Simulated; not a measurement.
Input and command of a calculation (plane waves; scalar-relativistic PAW potentials unless the input names others):

```yaml
crystal:
  lattice:
    - [5.5450987374, -0.2041585852, -0.2775258674]
    - [-2.7371465354, 6.065859539, 0.4271342439]
    - [-1.8904118956, -0.697868664, 10.7344273542]
  atoms:
    - { symbol: Ca, position: [0.0256321038, 0.750658551, 0.0797125243] }
    - { symbol: Ca, position: [0.9743678962, 0.249341449, 0.9202874757] }
    - { symbol: H, position: [0.4790376887, 0.5764394518, 0.19780785] }
    - { symbol: H, position: [0.5209623113, 0.4235605482, 0.80219215] }
    - { symbol: H, position: [0.6581298703, 0.7095311121, 0.5194798637] }
    - { symbol: H, position: [0.3418701297, 0.2904688879, 0.4805201363] }
    - { symbol: H, position: [-0.0091470158, 0.7075329741, 0.4533590415] }
    - { symbol: H, position: [1.0091470158, 0.2924670259, 0.5466409585] }
    - { symbol: H, position: [0.8187609961, 0.2545537908, 0.3166126232] }
    - { symbol: H, position: [0.1812390039, 0.7454462092, 0.6833873768] }
    - { symbol: P, position: [0.5666998053, 0.2899278068, 0.1363427032] }
    - { symbol: P, position: [0.4333001947, 0.7100721932, 0.8636572968] }
    - { symbol: P, position: [0.2717383927, 0.6391843078, 0.375891852] }
    - { symbol: P, position: [0.7282616073, 0.3608156922, 0.624108148] }
    - { symbol: O, position: [0.7824959904, 0.331324598, 0.0598035352] }
    - { symbol: O, position: [0.2175040096, 0.668675402, 0.9401964648] }
    - { symbol: O, position: [0.1406681205, 0.3924522969, 0.4158392831] }
    - { symbol: O, position: [0.8593318795, 0.6075477031, 0.5841607169] }
    - { symbol: O, position: [0.6082582665, 0.5384283446, 0.1565035558] }
    - { symbol: O, position: [0.3917417335, 0.4615716554, 0.8434964442] }
    - { symbol: O, position: [0.6246293586, 0.1853780367, 0.2671846771] }
    - { symbol: O, position: [0.3753706414, 0.8146219633, 0.7328153229] }
    - { symbol: O, position: [0.0711623886, 0.7486967116, 0.3762835381] }
    - { symbol: O, position: [0.9288376114, 0.2513032884, 0.6237164619] }
    - { symbol: O, position: [0.2682634829, 0.1388345719, 0.0754819022] }
    - { symbol: O, position: [0.7317365171, 0.8611654281, 0.9245180978] }
    - { symbol: O, position: [0.5452966066, 0.7842907958, 0.4693221078] }
    - { symbol: O, position: [0.4547033934, 0.2157092042, 0.5306778922] }
    - { symbol: O, position: [0.3095981534, 0.6594860038, 0.239860672] }
    - { symbol: O, position: [0.6904018466, 0.3405139962, 0.760139328] }
basis:
  ecutwfc: 420
kpoints:
  mp_grid: { grid: [4, 4, 2] }
hamiltonian:
  xc: pbe
  dispersion: d3bj
scf:
  occupations: { method: tetrahedron }
output:
  forces: true
  eigenvalues: true
  stress: true
```

```bash
dft run input.yaml --threads 8 --pin off --max-ram 16384MiB --backend cpu --events-out ev --progress --plain --runs-dir out
```

Abridged log:
```
Warning: output.forces, output.stress, relax.cell or npt_langevin: where a Kohn–Sham band that disperses or a degenerate level is filled in part under the method tetrahedron, the forces or the stress that this run publishes need not agree with its energy (scf.occupations.method in the input reference, under Limitations); prefer a smearing scheme for the forces or the stress
band count auto-derived: 104 (N_el = 144.0; filled up to band 72; 102 by the electrons, moments and atoms)
Pseudopotentials: kind: paw
Pseudopotential: Ca, paw, valence charge 10, recommended cutoff 420 eV (normal)
Pseudopotential: H, paw, valence charge 1, recommended cutoff 420 eV (normal)
Pseudopotential: P, paw, valence charge 5, recommended cutoff 420 eV (normal)
Pseudopotential: O, paw, valence charge 6, recommended cutoff 420 eV (normal)
Functional definition: PBE
Crystal: 30 atoms, lattice volume = 353.168 Å³
Basis set: ecut = 420 eV, 6901 PW (Γ), exchange–correlation on 80×90×150 points (8 copies of the dense FFT grid, shifted against one another)
Bands: 104, of which v1, the nominal top of the filled ones, is band 72 counted from 1 (71 counted from 0)
Symmetry: 2 space group operations
Space group: P-1 (ITA 2), of the structure as read, at distance tolerance 7.1e-5 Å
k-points: 20 of 32
Initial density: superposition of atomic densities (neutral atoms: chi_scale 0, normalization atom), corrected by the library's trained network
Initial wavefunctions: pseudopotential atomic-orbital guess
Functional: x = pbe(κ = 0.804, μ = 0.21951497), c = pbe(β = 0.06672455)
SCF iter   1: F=—  HF=-15883.599630 eV  |F-HF|=—  |Δ(HF+E_count)|=         —  Δρ=2.65e-3  dr2=2.63e-2  ethr=1.77e-3  ⟨swp⟩=10.0  Hψ=12948  notcnv=0  defer=285
SCF iter   2: F=—  HF=-15883.591535 eV  |F-HF|=—  |Δ(HF+E_count)|=   8.09e-3  Δρ=1.30e-3  dr2=5.08e-3  ethr=1.83e-5  ⟨swp⟩=3.0  Hψ=3913  notcnv=0  defer=501
SCF iter   3: F=—  HF=-15883.590722 eV  |F-HF|=—  |Δ(HF+E_count)|=   8.12e-4  Δρ=5.45e-4  dr2=1.43e-3  ethr=3.53e-6  ⟨swp⟩=2.8  Hψ=2708  notcnv=0  defer=501
SCF iter   4: F=—  HF=-15883.590685 eV  |F-HF|=—  |Δ(HF+E_count)|=   3.70e-5  Δρ=1.58e-4  dr2=8.62e-5  ethr=9.91e-7  ⟨swp⟩=3.4  Hψ=2827  notcnv=0  defer=501
SCF iter   5: F=—  HF=-15883.591010 eV  |F-HF|=—  |Δ(HF+E_count)|=   3.25e-4  Δρ=5.77e-5  dr2=1.17e-5  ethr=5.99e-8  ⟨swp⟩=3.5  Hψ=3623  notcnv=0  defer=501
SCF iter   6: F=—  HF=-15883.591012 eV  |F-HF|=—  |Δ(HF+E_count)|=   2.26e-6  Δρ=2.94e-5  dr2=2.58e-6  ethr=8.12e-9  ⟨swp⟩=3.9  Hψ=3905  notcnv=0  defer=501
SCF iter   7: F=—  HF=-15883.591012 eV  |F-HF|=—  |Δ(HF+E_count)|=   2.16e-7  Δρ=1.03e-5  dr2=3.22e-7  ethr=1.79e-9  ⟨swp⟩=2.9  Hψ=3141  notcnv=0  defer=501
SCF iter   8: F=-15883.591012 eV  HF=-15883.591012 eV  |F-HF|=1.13e-8  |Δ(HF+E_count)|=   9.80e-8  Δρ=2.27e-6  dr2=2.30e-8  ethr=6.94e-11  ⟨swp⟩=11.7  Hψ=11046  notcnv=0
SCF 1 converged in 8 iterations: F = -15883.591012 eV  dr2 = 2.30e-8
SCF converged after 8 iterations
Stability not checked: this state was not tested for a lower state beside it, because cold or Methfessel-Paxton smearing, or corrected tetrahedra, fill the levels in a way that the test cannot read (fill_not_monotonic; see scf.lower_state_search)
Free energy (F): -15883.591012 eV
Harris-Foulkes:  -15883.591012 eV  (|F-HF|=1.13e-8)
Internal energy: -15883.591012 eV  (E = F + TS)
E sigma→0 (E₀):  -15883.591012 eV
Fermi energy:    1.626290 eV
  E_disp       = -3.101889  (pairwise vdW)
--- Forces (eV/Å), atoms counted from 1 ---
  atom   1  Ca    -0.00261041    -0.00018939     0.00144563
  atom   2  Ca     0.00261041     0.00018939    -0.00144563
  atom   3  H      0.00036955    -0.00166573     0.00063759
  atom   4  H     -0.00036955     0.00166573    -0.00063759
  atom   5  H     -0.00485465     0.00408120    -0.00396606
  atom   6  H      0.00485465    -0.00408120     0.00396606
  atom   7  H      0.00405219     0.00472644    -0.00816445
  atom   8  H     -0.00405219    -0.00472644     0.00816445
  atom   9  H     -0.00079207    -0.00014828    -0.00069052
  atom  10  H      0.00079207     0.00014828     0.00069052
  atom  11  P      0.00274117    -0.00263995     0.00544443
  atom  12  P     -0.00274117     0.00263995    -0.00544443
  atom  13  P      0.00506789     0.00448038    -0.00856967
  atom  14  P     -0.00506789    -0.00448038     0.00856967
  atom  15  O     -0.00411296     0.00222361    -0.00185269
  atom  16  O      0.00411296    -0.00222361     0.00185269
  atom  17  O     -0.00258366    -0.00420136     0.00182898
  atom  18  O      0.00258366     0.00420136    -0.00182898
  atom  19  O     -0.00168945     0.00573679    -0.00115546
  atom  20  O      0.00168945    -0.00573679     0.00115546
  atom  21  O     -0.00096328     0.00335843    -0.00188132
  atom  22  O      0.00096328    -0.00335843     0.00188132
  atom  23  O     -0.00688802    -0.00326454     0.00844880
  atom  24  O      0.00688802     0.00326454    -0.00844880
  atom  25  O      0.00191898    -0.00123662    -0.00150240
  atom  26  O     -0.00191898     0.00123662     0.00150240
  atom  27  O      0.00432675    -0.00374468     0.00604173
  atom  28  O     -0.00432675     0.00374468    -0.00604173
  atom  29  O     -0.00060536    -0.00286084     0.00373017
  atom  30  O      0.00060536     0.00286084    -0.00373017
--- Stress (GPa, compression-positive) ---
       -0.017044      -0.025884      -0.004023
       -0.025883       0.020803       0.046262
       -0.004014       0.046265      -0.015246
  P = ⅓ Tr σ = -0.0038 GPa (-0.038 kbar)
```

Apart from outputs, empty bands and the relaxation, which only the reference makes, the input differs from a reference run on usual settings in scf.occupations.width: 0.02 → not typed; scf.occupations.method: "gaussian" → "tetrahedron". The reference, at the same geometry, ended its own course with pressure 0.00 GPa, largest force 0.011 eV/Å, gap on the mesh 5.47 eV. This run converged in 8 SCF iterations with an energy at zero smearing within 0.01 meV/atom of the reference's, pressure 0.00 GPa, largest force 0.011 eV/Å, gap on the mesh 5.47 eV.

The run took 4.4 s on 8 threads of Intel(R) Xeon(R) Platinum 8559C (Emerald Rapids), with other jobs on the host, peak memory 2.1 GiB.